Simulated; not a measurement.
**PNO (Cc): zone-centre phonons and dielectric response**

Perturbation theory with PBEsol on the PBEsol cell, ground state and force constants on a 6×6×6 mesh. (Simulation; spin polarisation is off.)

The symmetry is Cc (No. 9, monoclinic); a = 6.589 Å, b = 6.600 Å, c = 4.634 Å, β = 130.9° in the conventional setting, 12.70 Å³ an atom. P has 2 N at 1.57 Å and 2 O at 1.61 Å; N has 2 P at 1.57 Å; O has 2 P at 1.61 Å.

```yaml
crystal:
  lattice:
    - [3.29465, -3.29979, 0.00522]
    - [3.29465, 3.29979, 0.00522]
    - [-3.03842, 0.00000, 3.49946]
  atoms:
    - { symbol: P, position: [0.73029, 0.01023, 0.00030] }
    - { symbol: P, position: [0.01023, 0.73029, 0.50030] }
    - { symbol: N, position: [0.74144, 0.38274, 0.25165] }
    - { symbol: N, position: [0.38274, 0.74144, 0.75165] }
    - { symbol: O, position: [0.88129, 0.00401, 0.74805] }
    - { symbol: O, position: [0.00401, 0.88129, 0.24805] }
```

Optical modes without the longitudinal term:

| ω (cm⁻¹) | degeneracy | IR intensity, summed over the level ((D/Å)²/amu) |
| --- | --- | --- |
| 211 | 1 | 0.36 |
| 213 | 1 | 0.35 |
| 413 | 1 | 0.14 |
| 442 | 1 | 0.56 |
| 456 | 1 | 15.89 |
| 490 | 1 | 11.86 |
| 502 | 1 | 11.69 |
| 512 | 1 | 0.67 |
| 716 | 1 | 2.34 |
| 816 | 1 | 5.63 |
| 861 | 1 | 30.59 |
| 899 | 1 | 5.38 |
| 935 | 1 | 26.58 |
| 1248 | 1 | 66.08 |
| 1277 | 1 | 13.95 |

All optical modes at Γ are real, from 211 to 1277 cm⁻¹ without the longitudinal term; this says nothing of other wave vectors. With the long-range field the highest mode reaches 1389 cm⁻¹. Of the real levels 15 are infrared active, the strongest at 1248 cm⁻¹.

The electronic dielectric tensor ε∞ is a tensor with principal values 2.89, 3.16, 3.59. With the ions relaxed, ε⁰ is a tensor with principal values 6.1, 6.3, 6.7. Born charges, averaged over directions: P +4.16, N -2.17, O -1.99 e.

For comparison, on the r2SCAN cell the mean ε∞ is 3.02 with r2SCAN (ground state on 6×6×6; least gap 5.77 eV in its run on 6×6×8 and the special points), 3.16 with PBE (ground state on 6×6×6; least gap 5.17 eV in its run on 6×6×8 and the special points).

Run times: 8 timed runs behind this took 6.6 s to 1.7 min of wall time each (median 37 s), on 4 threads of Arm Neoverse V1. For example: PBE band structure (6 atoms), 6.6 s; r2SCAN single point (6 atoms), 11 s; PBEsol relaxation (6 atoms), 26 s; PBE relaxation (6 atoms), 34 s; r2SCAN relaxation (6 atoms), 40 s; PBEsol phonon run, 81 s. Launch command: `dft run input.yaml --threads 4 --pin off --max-ram 5529MiB --backend cpu --events-out ev --progress --plain --runs-dir out`. The times give a sense of scale, and aren't a controlled comparison. The hosts were shared, so the times are rough. The program was a development build.
